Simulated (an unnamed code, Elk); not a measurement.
Lu: Kohn–Sham core eigenvalues

```yaml
crystal:
  lattice:
    - [3.51805, 0.00000, 0.00000]
    - [-1.75903, 3.04672, 0.00000]
    - [0.00000, 0.00000, 5.44608]
  atoms:
    - { symbol: Lu, position: [0.33333, 0.66667, 0.25000] }
    - { symbol: Lu, position: [0.66667, 0.33333, 0.75000] }
```

Atoms are numbered in the order listed.

Conventional cell: a = 3.518 Å, b = 3.518 Å, c = 5.446 Å, α = 90.00°, β = 90.00°, γ = 120.00°. Around Lu (atom 1) lie 12 Lu at 3.40 to 3.52 Å.

The cell is the one relaxed in the Materials Project (mp-145), not relaxed further here; entries there can be hypothetical.

Level of theory: Elk 11.2.3 with local patches, DFT, PBE, all-electron APW+lo, Dirac cores, scalar-relativistic bands.

The runs use a Γ-centred 9×9×6 k mesh, Fermi–Dirac smearing of 0.0272 eV, R·Kmax = 8 on the mean sphere radius, lmax = 10, no spin polarisation; the unnamed code's LAPW agrees with Elk's plain run of this crystal in finding no gap (where the two part, Elk's levels and gaps are left out).

Levels are Kohn–Sham eigenvalues in eV below the Fermi level. Cores are solved by the Dirac equation on point nuclei, without Breit or QED terms; the bands are scalar-relativistic. These are initial-state values: measured binding energies are usually larger (except deep s levels of the heaviest atoms), while splittings and shifts carry over better.

Lu1 (sphere radius 2.80 bohr, 69.21 e inside): 1s 63160.7, 2s 10741.0, 2p1/2 10250.5, 2p3/2 9132.9, 3s 2430.6, 3p1/2 2213.9, 3p3/2 1975.47, 3d3/2 1608.19, 3d5/2 1556.15, 4s 480.14, 4p1/2 391.94, 4p3/2 337.70, 4d3/2 192.83, 4d5/2 182.92

(1) What are the spin–orbit splittings of the core shells of Lu1?

Shifts from these values (positive: deeper below the Fermi level) under changes of the run:

| change | Lu1 1s (eV) | Lu1 4d5/2 (eV) |
| --- | --- | --- |
| volume scaled by 0.9405 | -0.13 | -0.12 |
| functional LDA | ? | ? |

(2) What belongs in the row "functional LDA", column "Lu1 1s (eV)"?

(3) Fill in "Lu1 4d5/2 (eV)" for the row "functional LDA".

Results:

(1) 2p 1117.6 eV, 3p 238.4 eV, 3d 52.0 eV, 4p 54.2 eV, 4d 9.9 eV.

(2) -55.01.

(3) -0.32.

Wall times with 2 atoms in the input: unnamed code, 34 s, on one thread of Arm Neoverse V1 or Arm Neoverse V2 (where recorded). The times give a sense of scale. Some hosts were shared, and the unnamed code was a development build.
